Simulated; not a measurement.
# HfPOs: a trial structure relaxed

Aim: relax HfPOs from this start, structure listed in a database for this formula (P-62m, No. 189), and see where it ends.

Program: an electronic-structure code. Level of theory: DFT PBE, scalar-relativistic, plane waves, PAW. These are calculated values, not measurements.

## (1) The system as given

The structure is hexagonal, space group P-62m (No. 189). The conventional cell has a = 6.385 Å, b = 6.385 Å, c = 3.822 Å, α = 90.00°, β = 90.00°, γ = 120.00°. Hf (site symmetry m2m) has 5 P at 2.66 to 2.71 Å and 6 Os at 2.87 to 3.00 Å in its first shell of neighbours. P (site symmetry -6) is surrounded by 3 Os at 2.44 Å and 6 Hf at 2.71 Å. Around P (site symmetry -62m) lie 6 Os at 2.49 Å and 3 Hf at 2.66 Å. Around Os (site symmetry m2m) lie 4 P at 2.44 to 2.49 Å and 2 Os at 2.75 Å.

Structure file:

```
Hf P Os
1.0
     6.38543    0.00000    0.00000
    -3.19272    5.52995    0.00000
     0.00000    0.00000    3.82172
Hf P Os
3 3 3
Direct
  0.41670 0.41670 0.50000
  0.58330 0.00000 0.50000
  0.00000 0.58330 0.50000
  0.66667 0.33333 0.00000
  0.33333 0.66667 0.00000
  0.00000 0.00000 0.50000
  0.75120 0.75120 0.00000
  0.24880 0.00000 0.00000
  0.00000 0.24880 0.00000
```

## (2) A first look at the start

Contents of input.yaml:

```yaml
crystal:
  lattice:
    - [6.3854334622, 0.0, 0.0]
    - [-3.1927167311, 5.5299475924, 0.0]
    - [0.0, 0.0, 3.82172124]
  atoms:
    - { symbol: Hf, position: [0.41669861, 0.41669861, 0.5] }
    - { symbol: Hf, position: [0.58330139, 0.0, 0.5] }
    - { symbol: Hf, position: [0.0, 0.58330139, 0.5] }
    - { symbol: P, position: [0.66666667, 0.33333333, 0.0] }
    - { symbol: P, position: [0.33333333, 0.66666667, 0.0] }
    - { symbol: P, position: [0.0, 0.0, 0.5] }
    - { symbol: Os, position: [0.75120277, 0.75120277, 0.0] }
    - { symbol: Os, position: [0.24879723, 0.0, 0.0] }
    - { symbol: Os, position: [0.0, 0.24879723, 0.0] }
basis:
  ecutwfc: 420
kpoints:
  mp_grid: { grid: [3, 3, 6] }
hamiltonian:
  xc: pbe
scf:
  occupations: { method: gaussian, width: 0.1 }
  lower_state_search: "off"
output:
  forces: true
  stress: true
  eigenvalues: true
```

On the command line:

```console
> dft run input.yaml --threads 1 --pin off --max-ram 2560MiB --backend cpu --events-out ev --progress --plain --runs-dir out
```

The program printed, shortened:

```text
[...]
SCF converged after 7 iterations
Free energy (F): -83592.534484 eV
[...]
E sigma→0 (E₀):  -83592.518998 eV
Entropy (-TS):   -0.030973 eV (-3.441 meV/atom)
Fermi energy:    21.997497 eV
[...]
--- Forces (eV/Å), atoms counted from 1 ---
  atom   1  Hf    -0.01215387    -0.02105111     0.00000000
  atom   2  Hf     0.02430773    -0.00000000     0.00000000
  atom   3  Hf    -0.01215387     0.02105111     0.00000000
  atom   4  P     -0.00000000     0.00000000     0.00000000
  atom   5  P     -0.00000000     0.00000000     0.00000000
  atom   6  P      0.00000000     0.00000000     0.00000000
  atom   7  Os     0.11253877     0.19492287     0.00000000
  atom   8  Os    -0.22507754    -0.00000000     0.00000000
[...]
--- Stress (GPa, compression-positive) ---
        3.833925      -0.000000      -0.000000
       -0.000000       3.833925      -0.000000
       -0.000000      -0.000000       5.285492
  P = ⅓ Tr σ = 4.3178 GPa (43.178 kbar)
--- Band table (eV; the first three rows and the last of 12) ---
[...]
```

It took 15 s on 1 thread of Arm Neoverse V1, shared host; peak memory 0.41 GiB.

From the probe: pressure 4.3 GPa, largest force 0.23 eV/Å, gap on this mesh none (metal). With stress or forces this large, a rough relaxation on a coarse mesh goes ahead of the careful one.

(Continued in part 2 of 3.)
